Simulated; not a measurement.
# ZrCu (Pm-3m): further runs

The runs below take ZrCu through single point, with PBE.

Everything below comes from runs of the program. Logs are shortened: lines on timing, memory, paths and dates and some standing lists are left out, and cuts for length are marked.

## (1) Starting point

It takes space group Pm-3m (No. 221, cubic). Conventional cell: a = 3.253 Å, b = 3.253 Å, c = 3.253 Å, α = 90.00°, β = 90.00°, γ = 90.00°. Zr (site symmetry m-3m) is surrounded by 8 Cu at 2.82 Å. Cu (site symmetry m-3m) is surrounded by 8 Zr at 2.82 Å.

The cell comes from a database or a generator and needn't be the stable form of this composition.

## (2) Single point, PBE, 16.17 Å³/atom (volume scaled by 0.94)

Input file input.yaml:

```yaml
crystal:
  lattice:
    - [3.1862647156, 0.0, 0.0]
    - [0.0, 3.1862647156, 0.0]
    - [0.0, 0.0, 3.1862647156]
  atoms:
    - { symbol: Zr, position: [0.5, 0.5, 0.5] }
    - { symbol: Cu, position: [0.0, 0.0, 0.0] }
kpoints:
  mp_grid: { grid: [8, 8, 8] }
scf:
  occupations: { method: fermi_dirac, width: 0.05 }
hamiltonian:
  xc: pbe
  pseudopotentials: { kind: all_electron, lapw: { basis_error: 0.0005 } }
output:
  forces: true
  stress: true
  eigenvalues: true
```

Potentials or basis: all-electron LAPW, scalar-relativistic.

On the command line:

```bash
$ dft run input.yaml --threads 1 --pin off --max-ram 3072MiB --backend cpu --events-out ev --progress --plain --runs-dir out
```

The program printed:

```text
Warning: RAYON_NUM_THREADS=1 ignored (pool sized by the plan → 1); use --threads N
LAPW: plane waves up to 8.184 Å⁻¹, error target 5.0e-4 eV per atom; small_component_spin mean_spin; Cu in spheres of 1.403 Å, 19 of its electrons in bands, Dirac shells []; Zr in spheres of 1.357 Å, 30 of its electrons in bands, Dirac shells [] (how accurate: hamiltonian.pseudopotentials.lapw.basis_error, Limitations)
Engine: dft, x86_64-unknown-linux-gnu
Pseudopotentials: kind: all_electron
Pseudopotential: Zr, LAPW, valence charge 30, lapw/all_electron/scalar/gaussian/Zr, Koelling and Harmon's equation, gaussian nucleus
Pseudopotential: Cu, LAPW, valence charge 19, lapw/all_electron/scalar/gaussian/Cu, Koelling and Harmon's equation, gaussian nucleus
Functional definition: PBE
  parameter kappa = 0.804
  parameter beta = 0.06672455060314922
  exchange = pbe_x(kappa = kappa, mu = beta*pi^2/3)
  correlation = pbe_c(beta = beta)
Crystal: 2 atoms, lattice volume = 32.348 Å³
Basis set: ecut = 255.16638422937748 eV, 305 PW (Γ), exchange–correlation at level 2
Bands: 30, of which v1, the nominal top of the filled ones, is band 25 counted from 1 (24 counted from 0)
Symmetry: 48 space group operations
Space group: Pm-3m (ITA 221), of the structure as read, at distance tolerance 3.2e-5 Å
k-points: 35 of 512
Non-local potential: Zr, projectors of the file, none
Non-local potential: Cu, projectors of the file, none
Initial density: superposition of atomic densities (chi_scale 0.1, normalization cell, long waves kept (reshape's long-wave potential 0.00 eV rms))
Initial wavefunctions: plane waves of lowest kinetic energy (no species holds an atomic orbital)
Functional: x = pbe(κ = 0.804, μ = 0.2195149727645171), c = pbe(β = 0.06672455060314922)
iter 1 solved again at ethr=7.27e-3 eV; its pass at ethr=1.00e-1 eV (dr2=3.56e0 eV) is discarded
SCF iter   1: F=—  HF=-142964.559741 eV  |F-HF|=—  |Δ(HF+E_count)|=         —  Δρ=8.37e-2  dr2=3.57e0  ethr=7.27e-3  ⟨swp⟩=2.0  Hψ=6471  notcnv=0
preconditioner: auto → Kerker (q_TF=auto, 2.924 Å⁻¹)  [metal: Δε(μ)=0.037 eV  Ē_g=13.158 eV  σ=0.050 eV  W_gap=0.18  n_scr=18 (ndim 8)  ℏωp=29.9 eV  f_vac=0.000  D(μ)=3.61/eV (n_scr^D=56)]
SCF iter   2: F=—  HF=-142982.510316 eV  |F-HF|=—  |Δ(HF+E_count)|=    1.80e1  Δρ=8.64e-2  dr2=4.37e0  ethr=7.27e-3  ⟨swp⟩=3.0  Hψ=3264  notcnv=0
SCF iter   3: F=—  HF=-142967.116269 eV  |F-HF|=—  |Δ(HF+E_count)|=    1.54e1  Δρ=5.83e-2  dr2=2.03e0  ethr=7.27e-3  ⟨swp⟩=2.0  Hψ=2975  notcnv=0
iter 4 solved again at ethr=1.46e-4 eV; its pass at ethr=4.14e-3 eV (dr2=7.14e-2 eV) is discarded
SCF iter   4: F=—  HF=-142961.585133 eV  |F-HF|=—  |Δ(HF+E_count)|=    5.53e0  Δρ=1.12e-2  dr2=7.14e-2  ethr=1.46e-4  ⟨swp⟩=2.0  Hψ=5186  notcnv=0
SCF iter   5: F=—  HF=-142961.633774 eV  |F-HF|=—  |Δ(HF+E_count)|=         —  Δρ=9.13e-3  dr2=5.22e-2  ethr=1.46e-4  ⟨swp⟩=2.0  Hψ=3123  notcnv=0
the basis was enlarged: its passes take 95.2 KiB over the memory plan, 1 of 1 planned eigensolver slots
SCF iter   6: F=—  HF=-142961.565777 eV  |F-HF|=—  |Δ(HF+E_count)|=   6.80e-2  Δρ=2.59e-3  dr2=3.35e-3  ethr=1.07e-4  ⟨swp⟩=2.0  Hψ=2942  notcnv=0
SCF iter   7: F=—  HF=-142961.566378 eV  |F-HF|=—  |Δ(HF+E_count)|=   6.02e-4  Δρ=1.66e-3  dr2=1.57e-3  ethr=6.83e-6  ⟨swp⟩=2.0  Hψ=3112  notcnv=0
SCF iter   8: F=—  HF=-142961.564830 eV  |F-HF|=—  |Δ(HF+E_count)|=   1.55e-3  Δρ=9.20e-4  dr2=5.07e-4  ethr=3.21e-6  ⟨swp⟩=2.0  Hψ=3111  notcnv=0
SCF iter   9: F=—  HF=-142961.564381 eV  |F-HF|=—  |Δ(HF+E_count)|=   4.49e-4  Δρ=3.02e-4  dr2=5.71e-5  ethr=1.04e-6  ⟨swp⟩=2.0  Hψ=3111  notcnv=0
SCF iter  10: F=—  HF=-142961.564341 eV  |F-HF|=—  |Δ(HF+E_count)|=   4.00e-5  Δρ=3.15e-5  dr2=2.20e-7  ethr=1.17e-7  ⟨swp⟩=2.0  Hψ=3111  notcnv=0
SCF iter  11: F=—  HF=-142961.564339 eV  |F-HF|=—  |Δ(HF+E_count)|=   1.96e-6  Δρ=1.70e-5  dr2=1.23e-7  ethr=4.50e-10  ⟨swp⟩=3.0  Hψ=3255  notcnv=0
SCF iter  12: F=-142961.564339 eV  HF=-142961.564339 eV  |F-HF|=2.04e-10  |Δ(HF+E_count)|=   8.61e-9  Δρ=3.18e-6  dr2=3.31e-9  ethr=2.50e-10  ⟨swp⟩=2.0  Hψ=3111  notcnv=0
SCF 1 converged in 12 iterations: F = -142961.564339 eV  dr2 = 3.31e-9
SCF converged after 12 iterations
Free energy (F): -142961.564339 eV
Harris-Foulkes:  -142961.564339 eV  (|F-HF|=2.04e-10)
Internal energy: -142961.539084 eV  (E = F + TS)
E sigma→0 (E₀):  -142961.551711 eV
Entropy (-TS):   -0.025255 eV (-12.628 meV/atom)
Fermi energy:    17.661090 eV
--- Per-component energies (eV) ---
  E_band       = -4437.648088
  E_kinetic    = 146964.575969
  E_xc         = -4952.491604
  E_electrostatic = -284973.623448  (all electrons and nuclei)
  E_smearing   = -0.025255  (= −TS)
  E_closure    = 0.000000  (closes the sum)
  E_atoms      = -142950.343997  (free atoms, spherical and without spin; not in F)
  Σ components = -142961.564339   (vs F -142961.564339, Δ=0.00e0)
  Basis errors (estimates in eV, not in F): energy 1.2e-4 per atom: plane waves 1.0e-4 (5.2e-5 summed), levels above the bands 2.8e-65, relativity 2.3e-8, radial functions 1.7e-5, core shells 1.3e-11; eigenvalues (radial functions only) 7.3e-7; not estimated: angular momenta, meshes, grids; target (lapw.basis_error) 5.0e-4; muffin-tin radii Cu 1.403 Å, Zr 1.357 Å
--- Forces (eV/Å), atoms counted from 1 ---
  atom   1  Zr    -0.00000000     0.00000000     0.00000000
  atom   2  Cu     0.00000000    -0.00000000     0.00000000
  max |Σ_I F_I| component: 1.23e-29 eV/Å
--- Stress (GPa, compression-positive) ---
       11.021981      -0.000000       0.000000
       -0.000000      11.021981       0.000000
        0.000000       0.000000      11.021981
  P = ⅓ Tr σ = 11.0220 GPa (110.220 kbar)
--- Band table (eV; the first three rows and the last of 35) ---
  k-point 0: bands = ["-380.8507", "-293.7318", "-293.7318", "-293.7318", "-150.8899", "-150.8899", "-150.8899", "-150.8829", "-150.8829", "-95.4385", "-52.7990", "-52.7990", "-52.7990", "-30.9697", "-8.7708", "-8.7708", "-8.7708", "10.1815", "13.2264", "13.2264", "14.4721", "14.4721", "14.4721", "17.5765", "17.5765", "21.9710", "21.9710", "21.9710", "24.8794", "24.8794"]
  k-point 1: bands = ["-380.8507", "-293.7318", "-293.7318", "-293.7318", "-150.8899", "-150.8899", "-150.8899", "-150.8829", "-150.8829", "-95.4385", "-52.7995", "-52.7989", "-52.7989", "-30.9618", "-8.8624", "-8.7635", "-8.7635", "10.4890", "13.3195", "13.3573", "14.4626", "14.4626", "14.4934", "17.5042", "17.6397", "21.1285", "21.1285", "21.9490", "24.0049", "25.9487"]
  k-point 2: bands = ["-380.8507", "-293.7318", "-293.7318", "-293.7318", "-150.8899", "-150.8899", "-150.8899", "-150.8829", "-150.8829", "-95.4385", "-52.8007", "-52.7988", "-52.7988", "-30.9426", "-9.0778", "-8.7459", "-8.7459", "11.3404", "13.5653", "13.6533", "14.4439", "14.4439", "14.5456", "17.3060", "17.4915", "19.9075", "19.9075", "21.8950", "22.9342", "27.8672"]
  k-point 34: bands = ["-380.8507", "-293.7318", "-293.7318", "-293.7318", "-150.8899", "-150.8899", "-150.8899", "-150.8829", "-150.8829", "-95.4381", "-52.8018", "-52.8018", "-52.8018", "-30.8142", "-9.2025", "-9.2025", "-9.2025", "14.1609", "14.1609", "14.1609", "14.9535", "14.9535", "15.0175", "15.0175", "15.0175", "20.4548", "23.4690", "23.4690", "25.2899", "25.2899"]
```

Wall time 26 s (1 thread of Intel Xeon at 2.50GHz (Skylake/Cascade Lake), shared host); peak memory 0.35 GiB.

What came out:

- Free energy: -142961.5643 eV
- Pressure: 11.0 GPa
- Band gap on the k mesh: none (metal or under the smearing width)

## (3) Single point, PBE, 16.52 Å³/atom (volume scaled by 0.96)

input.yaml, as its differences from that of step 2:

```diff
@@ -2,5 +2,5 @@
   lattice:
-    - [3.1862647156, 0.0, 0.0]
-    - [0.0, 3.1862647156, 0.0]
-    - [0.0, 0.0, 3.1862647156]
+    - [3.2087039388, 0.0, 0.0]
+    - [0.0, 3.2087039388, 0.0]
+    - [0.0, 0.0, 3.2087039388]
   atoms:
```

Potentials or basis: all-electron LAPW, scalar-relativistic.

On the command line:

```bash
$ dft run input.yaml --threads 1 --pin off --max-ram 3072MiB --backend cpu --events-out ev --progress --plain --runs-dir out
```

It took 27 s on 1 thread of Intel Xeon at 2.50GHz (Skylake/Cascade Lake), shared host; peak memory 0.35 GiB.

The run converged. Its results:

```yaml
Free_energy: -142961.6045 eV
Pressure: 7.8 GPa
Band_gap_on_the_k_mesh: none (metal or under the smearing width)
```

## (4) Single point, PBE, 16.86 Å³/atom (volume scaled by 0.98)

input.yaml, as its differences from that of step 3:

```diff
@@ -2,5 +2,5 @@
   lattice:
-    - [3.2087039388, 0.0, 0.0]
-    - [0.0, 3.2087039388, 0.0]
-    - [0.0, 0.0, 3.2087039388]
+    - [3.2308336308, 0.0, 0.0]
+    - [0.0, 3.2308336308, 0.0]
+    - [0.0, 0.0, 3.2308336308]
   atoms:
```

On the command line:

```bash
$ dft run input.yaml --threads 1 --pin off --max-ram 3072MiB --backend cpu --events-out ev --progress --plain --runs-dir out
```

It took 23 s on 1 thread of Intel Xeon at 2.50GHz (Skylake/Cascade Lake), shared host; peak memory 0.35 GiB.

The run converged. Its results:

| Quantity | Value |
| --- | --- |
| Free energy | -142961.6314 eV |
| Pressure | 4.8 GPa |
| Band gap on the k mesh | none (metal or under the smearing width) |

## (5) Single point, PBE, 17.21 Å³/atom

input.yaml, as its differences from that of step 4:

```diff
@@ -2,5 +2,5 @@
   lattice:
-    - [3.2308336308, 0.0, 0.0]
-    - [0.0, 3.2308336308, 0.0]
-    - [0.0, 0.0, 3.2308336308]
+    - [3.25266425, 0.0, 0.0]
+    - [0.0, 3.25266425, 0.0]
+    - [0.0, 0.0, 3.25266425]
   atoms:
```

On the command line:

```bash
$ dft run input.yaml --threads 1 --pin off --max-ram 3072MiB --backend cpu --events-out ev --progress --plain --runs-dir out
```

Run time: 23 s. Hardware: 1 thread of Intel Xeon at 2.50GHz (Skylake/Cascade Lake), shared host; peak memory 0.35 GiB.

The run converged. Its results:

```yaml
Free_energy: -142961.6461 eV
Pressure: 2.1 GPa
Band_gap_on_the_k_mesh: none (metal or under the smearing width)
```

## (6) Single point, PBE, 17.55 Å³/atom (volume scaled by 1.02)

input.yaml, as its differences from that of step 5:

```diff
@@ -2,5 +2,5 @@
   lattice:
-    - [3.25266425, 0.0, 0.0]
-    - [0.0, 3.25266425, 0.0]
-    - [0.0, 0.0, 3.25266425]
+    - [3.2742057006, 0.0, 0.0]
+    - [0.0, 3.2742057006, 0.0]
+    - [0.0, 0.0, 3.2742057006]
   atoms:
```

Potentials or basis: all-electron LAPW, scalar-relativistic.

On the command line:

```bash
$ dft run input.yaml --threads 1 --pin off --max-ram 3072MiB --backend cpu --events-out ev --progress --plain --runs-dir out
```

Wall time 22 s (1 thread of Intel Xeon at 2.50GHz (Skylake/Cascade Lake), shared host); peak memory 0.35 GiB.

The run converged. Its results:

- Free energy: -142961.6500 eV
- Pressure: -0.3 GPa
- Band gap on the k mesh: none (metal or under the smearing width)

## (7) Single point, PBE, 17.89 Å³/atom (volume scaled by 1.04)

input.yaml, as its differences from that of step 6:

```diff
@@ -2,5 +2,5 @@
   lattice:
-    - [3.2742057006, 0.0, 0.0]
-    - [0.0, 3.2742057006, 0.0]
-    - [0.0, 0.0, 3.2742057006]
+    - [3.2954673724, 0.0, 0.0]
+    - [0.0, 3.2954673724, 0.0]
+    - [0.0, 0.0, 3.2954673724]
   atoms:
```

On the command line:

```bash
$ dft run input.yaml --threads 1 --pin off --max-ram 3072MiB --backend cpu --events-out ev --progress --plain --runs-dir out
```

Run time: 23 s. Hardware: 1 thread of Intel Xeon at 2.50GHz (Skylake/Cascade Lake), shared host; peak memory 0.35 GiB.

Results (log left out):

```
Free energy            : -142961.6440 eV
Pressure               : -2.5 GPa
Band gap on the k mesh : none (metal or under the smearing width)
```

## (8) Single point, PBE, 18.24 Å³/atom (volume scaled by 1.06)

input.yaml, as its differences from that of step 7:

```diff
@@ -2,5 +2,5 @@
   lattice:
-    - [3.2954673724, 0.0, 0.0]
-    - [0.0, 3.2954673724, 0.0]
-    - [0.0, 0.0, 3.2954673724]
+    - [3.3164581763, 0.0, 0.0]
+    - [0.0, 3.3164581763, 0.0]
+    - [0.0, 0.0, 3.3164581763]
   atoms:
```

On the command line:

```bash
$ dft run input.yaml --threads 1 --pin off --max-ram 3072MiB --backend cpu --events-out ev --progress --plain --runs-dir out
```

It took 26 s on 1 thread of Intel Xeon at 2.50GHz (Skylake/Cascade Lake), shared host; peak memory 0.35 GiB.

It converged, with:

```yaml
Free_energy: -142961.6291 eV
Pressure: -4.4 GPa
Band_gap_on_the_k_mesh: none (metal or under the smearing width)
```
